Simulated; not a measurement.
Working through a band structure of CdTe, space group P6_3mc

With the program, Python API.

The script reads `cdte.extxyz`:
```text
4
Lattice="4.63326715 0.0 0.0 -2.31663358 4.01252706 0.0 0.0 0.0 7.60243218" Properties=species:S:1:pos:R:3 pbc="T T T"
Cd   -0.00000002    2.67501805    0.00277154
Cd    2.31663360    1.33750901    3.80398763
Te   -0.00000002    2.67501805    2.84814052
Te    2.31663360    1.33750901    6.64935661
```

Run as a notebook:

```python
import dft as az
import numpy as np
from pymatgen.core import Structure
from scipy.ndimage import map_coordinates

cdte = az.Crystal.from_extxyz("cdte.extxyz")
```

```python
# vertices of the path, as fractions of the reciprocal vectors
path = [
    ("G", (0.0, 0.0, 0.0)),
    ("M", (0.5, 0.0, 0.0)),
    ("K", (0.33333, 0.33333, 0.0)),
    ("G", (0.0, 0.0, 0.0)),
    ("A", (0.0, 0.0, 0.5)),
    ("L", (0.5, 0.0, 0.5)),
]
model = (
    cdte.calculation()
    .functional("LDA")
    .pseudopotentials("paw")
    .basis(420)
    .kpoints(6, 6, 4)
    .occupations("fixed")
    .band_structure([point for _, point in path], intervals=4)
    .scf(extra_bands=8)
    .density()
    .bader_charges()
)
planned = model.session().plan(threads=1)
facts = planned.describe()
print("plan:", facts["n_bands"], "bands,", len(facts["kpoints_frac"]), "k-points, plane waves", facts["n_pw_range"], "grid", facts["fft_dense"])
done = planned.execute()
summary = done.report

summary["n_kpoints"], summary["n_symmetry_ops"], summary["n_pw"]
```

    plan: 44 bands, 21 k-points, plane waves [2736, 2802] grid [32, 32, 54]
    (21, 12, 2779)

```python
n_atoms = len(summary["lattice"]["sites"])
print("F =", round(summary["free_energy_ev"], 4), "eV for", n_atoms, "atoms")
print("E(sigma -> 0) =", round(summary["energy_sigma0_ev"], 4), "eV, TS =", round(summary["entropy_ts_ev"], 5), "eV")
print("closed by", summary["closed_by"], "after", summary["n_iterations"], "iterations")
```

    F = -29891.5116 eV for 4 atoms
    E(sigma -> 0) = -29891.5116 eV, TS = 0.0 eV
    closed by deck_thresholds after 7 iterations

```python
final = Structure(done.lattice.cell_ang, [s.symbol for s in done.lattice.sites], [s.position_frac for s in done.lattice.sites])
# the grid holds the pseudo-density, which differs from the true one inside the cores
rho = done.density()
total = sum(channel.density_e_per_ang3 for channel in rho.channels[:2])
grid_cell = np.asarray(rho.fft_grid_basis) @ done.lattice.cell_ang
partner = min(final.get_neighbors(final[0], 5.0), key=lambda n: n.nn_distance)
line = np.linspace(final[0].coords, partner.coords, 11)
points = (line @ np.linalg.inv(grid_cell)) * rho.dims
values = map_coordinates(total, points.T, order=3, mode="grid-wrap")
print(f"from {final[0].specie} to {partner.specie}, {partner.nn_distance:.3f} A")
for t, value in zip(np.linspace(0, partner.nn_distance, 11), values):
    print(f"{t:7.3f} A  {value:9.4f} e/A^3")

charges = done.bader_charges()
for atom in charges.atoms:
    print(f"Bader charge {atom.symbol:2s} {atom.partial_charge_e:+.3f} e")
```

    from Cd to Te, 2.841 A
      0.000 A    26.5758 e/A^3
      0.284 A    18.9221 e/A^3
      0.568 A     6.8263 e/A^3
      0.852 A     1.3525 e/A^3
      1.136 A     0.3962 e/A^3
      1.420 A     0.3320 e/A^3
      1.704 A     0.5009 e/A^3
      1.988 A     0.9759 e/A^3
      2.273 A     4.6438 e/A^3
      2.557 A    12.8781 e/A^3
      2.841 A    17.5134 e/A^3
    Bader charge Cd +0.449 e
    Bader charge Cd +0.449 e
    Bader charge Te -0.449 e
    Bader charge Te -0.449 e

```python
bands = done.band_structure()
fermi = bands.fermi_energy_ev
print(f"zero of the bands: {fermi:.3f} eV, the Fermi level found on the SCF mesh")
for spin, channel in enumerate(bands.channels):
    print("channel", spin, "- computed levels within 6 eV of the Fermi level")
    for i, (label, _) in enumerate(path):
        levels = channel.eigenvalues_ev[i * 4] - fermi
        print(f"  {label:3s}", " ".join(f"{e:7.3f}" for e in levels if abs(e) < 6))
```

    zero of the bands: 6.640 eV, the Fermi level found on the SCF mesh
    channel 0 - computed levels within 6 eV of the Fermi level
      G    -4.310  -0.751  -0.751  -0.075   0.000   0.000   0.434   1.445   4.480   4.480   4.691   5.639   5.639
      M    -4.262  -3.712  -2.589  -1.764  -1.360  -0.742   2.338   2.469   3.993   5.126   5.346
      K    -3.908  -3.908  -2.887  -1.862  -1.862  -1.679   3.290   3.925   3.925
      G    -4.310  -0.751  -0.751  -0.075   0.000   0.000   0.434   1.445   4.480   4.480   4.691   5.639   5.639
      A    -2.739  -2.739  -0.401  -0.401  -0.401  -0.401   1.800   1.800   4.930   4.930   4.930   4.930   5.041   5.041
      L    -4.237  -4.237  -1.369  -1.369  -1.306  -1.306   2.094   2.094   3.743   3.743

Caveats:
- Absolute energies stand on the zero of these potentials, so only differences at equal settings mean something. A total without «per atom» is that of the whole cell that was run.
- The computed bands are complete only to about 5.0 eV above the Fermi level.
- Under fixed occupations the level called the Fermi level is the highest filled one on the SCF mesh; off the mesh a filled band can lie a little above it.
- The fields are valence quantities on the plane-wave grid; their values near the nuclei depend on the potentials.
- The structure comes from a database of computed cells and needn't be a stable or known phase.
- Gaps and levels are Kohn-Sham values on a finite set of k-points, without spin-orbit coupling.
- Wall time of the script: 37 s on 1 thread of Arm Neoverse V2, on a shared host, peak memory 0.47 GiB.
